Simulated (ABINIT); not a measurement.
## AlAs in ABINIT: the effect of potentials

AlAs:

```
As Al
1.0
     0.00000    2.83040    2.83040
     2.83040    0.00000    2.83040
     2.83040    2.83040    0.00000
As Al
1 1
Direct
  0.75000 0.75000 0.75000
  0.00000 0.00000 0.00000
```

Alike in all runs:

```yaml
Program: ABINIT 10.8.3 (patched build)
Task: band structure
Functional: r2SCAN
k_mesh: 8 × 8 × 8
Occupations: fermi-dirac, width 0.05 eV
Spin: no spin polarisation
```

| potentials | cutoff | gap on the mesh (eV) | pressure (GPa) |
| --- | --- | --- | --- |
| unnamed-code PAW PBE default generated set, frozen core | 490 eV | 1.80 | 0.6 |
| JTH PAW PBE v2.0 | 490 eV | 1.80 | 0.5 |
| unnamed-code NC r2SCAN | 1469 eV | 1.80 | 0.6 |
| SG15 NC PBE v1.2 | 1143 eV | ? | ? |
| PseudoDojo NC SR PBE v0.4.1 standard | 1361 eV | 1.81 | 0.5 |

Q: What does the run with potentials SG15 NC PBE v1.2 give?

A: gap on the mesh 1.70 eV; pressure 2.0 GPa.

Caveats: the PAW data sets were made with another functional, which shifts forces and pressure a little (some runs); the potentials were made for another functional, which shifts forces and pressure (some runs); the atomic spheres overlap (some runs); a meta-GGA on potentials with a model core is unreliable (some runs).

The runs don't all hold the same shells in valence.

Runs at the PBE level aren't shown here.

Timing: 5 timed runs behind this (r2SCAN band structure; inputs of 2 atoms) took 52 s to 12 min of wall time each (median 2.3 min), on 4 MPI ranks of Arm Neoverse V1. Launch command: `mpirun --bind-to none -np 4 abinit run.abi > log 2>&1`. The hosts were shared with other jobs.
